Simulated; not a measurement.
The calculation used DFT PBEsol, scalar-relativistic, plane waves, PAW.

Plane waves to 420 eV, a k mesh through Γ of 9×9×9 on the computed 4-atom cell and Gaussian smearing (0.02 eV); no spin polarisation.

Structure with the computed forces (eV/Å) in the last three columns:

```xyz
4
Lattice="1.9279 1.1131 6.8326 -1.9279 1.1131 6.8326 0.0000 -2.2261 6.8326" Properties=species:S:1:pos:R:3:forces:R:3 pbc="T T T" pressure_GPa=-9.22
Ca    0.0000    0.0000   15.4390    0.0000    0.0000    3.8530
Ca    0.0000    0.0000    5.0588    0.0000    0.0000   -3.8530
N     0.0000    0.0000   10.2489    0.0000    0.0000    0.0000
Cl    0.0000    0.0000    0.0000    0.0000    0.0000    0.0000
```

Stress tensor (GPa, compression positive):

```
 -5.64   0.00   0.00
  0.00  -5.64   0.00
  0.00   0.00 -16.40
```

Time and hardware: the PBEsol single point behind this (4 atoms in its input) took 29 s (wall time) on one thread (processor not recorded). The program was a development build.
